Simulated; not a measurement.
# Comparing deformations in Al$_{2}$O$_{3}$

All numbers below come from DFT PBE, scalar-relativistic, plane waves, PAW. Cutoff 420 eV, Γ-centred 12×12×12 k-points, Gaussian smearing of 0.05 eV. No spin polarisation. Energies are free energies at this smearing, counted from the undisturbed cell; pressure is positive in compression.

The undisturbed cell (relaxed at this level; this form isn't the usual structure):

```
Al O
1.0
     1.51740    0.87607    5.83508
    -1.51740    0.87607    5.83508
     0.00000   -1.75214    5.83508
Al O
2 3
Direct
  0.80705 0.80705 0.80705
  0.30681 0.30681 0.30681
  0.97180 0.97180 0.97180
  0.41787 0.41787 0.41787
  0.19346 0.19346 0.19346
```

The cell is strained by ε times a Voigt pattern (xx, yy, zz, yz, xz, xy; engineering shear) with fractional coordinates fixed. τ = (1/V0) dE/dε comes from the stress tensor. Of each scan, only the three points used here are listed.

```
           pattern        ε  τ (GPa)
(0, 0, 0, 0, 0, 1)  -0.0200    -3.24
(0, 0, 0, 0, 0, 1)   0.0000     0.00
(0, 0, 0, 0, 0, 1)   0.0100     1.62
(0, 1, 0, 0, 0, 0)  -0.0200    -9.85
(0, 1, 0, 0, 0, 0)   0.0000    -0.02
(0, 1, 0, 0, 0, 0)   0.0100     4.37
```

Question: Which constants do the scans give, and which deformation costs least for the same size of strain tensor?

Answer: The slope dτ/dε at zero (parabola through three points) is pᵀCp: (0, 0, 0, 0, 0, 1) gives C66 = 162 GPa; (0, 1, 0, 0, 0, 0) gives C22 = 457 GPa. The size of the strain tensor, ε:ε, is ε² times 0.5, 1.0. Per unit of it the stiffnesses are 323, 457 GPa, so (0, 0, 0, 0, 0, 1) is the softest of these: at ε:ε = (1 %)² the quadratic term costs 0.94 meV/atom against 1.33 for the stiffest. These are clamped-ion values.

Forces appear on the atoms along this scan, and letting them relax would lower the energy and soften the response.

Cost: 11 runs of about 14 core-minutes in all, on Arm Neoverse N1 (shared hosts).